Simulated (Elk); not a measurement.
An Elk run on BiTe with settings drawn from a wide range, so not all are converged; totals and levels move with the basis, and no second program has checked them. The calculation used DFT, LDA (von Barth-Hedin), all-electron APW+lo, Dirac cores, scalar-relativistic bands in Elk 11.2.3 with local patches. Elk's input is in atomic units.

Command: `OMP_NUM_THREADS=1 elk` The run took 37 s on 1 thread of Arm Neoverse N1, with other jobs on the host, peak memory 0.08 GiB.

```
tasks
  0
  110
  115
  10
  21

xctype
  5

rgkmax
  8.5

gmaxvr
  12

lmaxapw
  8

lmaxo
  8

lmaxi
  3

nrmtscf
  2

nempty
  4

epspot
  1e-06

epsengy
  1e-05

maxscl
  100

swidth
  0.002

stype
  0

lradstp
  4

mixtype
  3

hmaxvr
  4

tforce
  .false.

sppath
  './'

avec
  0.00000000000 6.15375038519 6.15375038519
  6.15375038519 0.00000000000 6.15375038519
  6.15375038519 6.15375038519 0.00000000000

atoms
  2
  'Bi.in'
  1
  0.000000000000 0.000000000000 0.000000000000   0.000 0.000 0.000
  'Te.in'
  1
  0.500000000000 0.500000000000 0.500000000000   0.000 0.000 0.000

ngridk
  5 5 5

wplot
  120 100 1
  -0.55 0.3

plot1d
  8 30
  0.0000000000 0.0000000000 0.0000000000
  0.5000000000 0.0000000000 0.5000000000
  0.6250000000 0.2500000000 0.6250000000
  0.3750000000 0.3750000000 0.7500000000
  0.0000000000 0.0000000000 0.0000000000
  0.5000000000 0.5000000000 0.5000000000
  0.5000000000 0.2500000000 0.7500000000
  0.5000000000 0.0000000000 0.5000000000
```

Muffin-tin radii in the species files: Bi 2.80, Te 2.60 bohr.

The geometry is COD entry 9008604, unchecked; take it as a test cell. The listed cell was then made from it by scaling, straining or moving an atom.

No spin–orbit coupling, which matters for the heavy atoms here.

Problem. What does the run give?

Solution. It converged; total energy -28363.4945 Ha, charge error 0.0011 e; sphere charges Bi1 81.09, Te2 49.88 e; gap none; Bi1 core levels 1s 90448.3, 2s 16234.5, 2p1/2 15600.4, 2p3/2 13282.6, 3s 3914.8, 3p1/2 3628.0, 3p3/2 3109.2, 3d3/2 2638.3, 3d5/2 2528.3, 4s 894.6, 4p1/2 769.9, 4p3/2 641.8, 4d3/2 438.9, 4d5/2 415.0, 4f5/2 151.4, 4f7/2 145.9, 5s 153.5, 5p1/2 110.1, 5p3/2 85.2 eV below the Fermi level; 17 SCF iterations.
